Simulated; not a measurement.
Crystal: EuCd2Sb2.

```
Eu Sb Cd
1.0
     4.74392    0.00000    0.00000
    -2.37196    4.10836    0.00000
     0.00000    0.00000    7.70452
Eu Sb Cd
1 2 2
Direct
  0.00000 0.00000 0.00000
  0.33333 0.66667 0.24559
  0.66667 0.33333 0.75441
  0.33333 0.66667 0.63470
  0.66667 0.33333 0.36530
```

The cell is a database's computed one.

Base run:

```yaml
Program: an electronic-structure code
Functional: LDA
Potentials_or_basis: built-in PAW
Cutoff: 420 eV
Density_cutoff: 1680 eV
k_mesh: 7 × 7 × 4
Occupations: fermi-dirac, width 0.05 eV
Spin: collinear spin, ferromagnetic start
Starting_moments: "[7.0, 0.0, 0.0, 0.0, 0.0] μB"
```

Its results: band gap on the k mesh none (metal or under the smearing width); pressure -3.9 GPa; net moment 6.96 μB per cell; site moments Eu +6.85; Sb -0.02; Cd -0.00 μB; largest force 0.060 eV/Å.

**Question.** The run is repeated on the same cell with these changes: functional from LDA to r2SCAN; cutoff from 420 eV to 500 eV; density cutoff from 1680 eV to 2000 eV. What comes out?

**Answer.** Band gap on the k mesh none (metal or under the smearing width); pressure -0.1 GPa; net moment 6.97 μB per cell; site moments Eu +6.91; Sb -0.03; Cd -0.01 μB; largest force 0.032 eV/Å.

Caveats: spin-orbit coupling is left out, which moves the levels of the heavy elements; a cell with one magnetic atom can't hold antiferromagnetic order, which such compounds often take; without U or exact exchange the f levels are misplaced, which can close gaps and shift moments and volumes; the PAW data sets come from PBE, with cores solved anew for the run's functional, which leaves a small shift of forces and pressure; the magnetic or orbital state may not be the lowest (some runs).

Not every run made on this cell is shown here.

Wall time of the runs with 5 atoms in the input: LDA band structure, 31 s; r2SCAN band structure, 57 s. They ran on 2 threads of Intel Xeon 6975P-C (Granite Rapids). Launch command: `dft run input.yaml --threads 2 --pin off --max-ram 5632MiB --backend cpu --events-out ev --progress --plain --runs-dir out`. The times give a sense of scale, and aren't a controlled comparison. The hosts were shared, and the program was a development build.
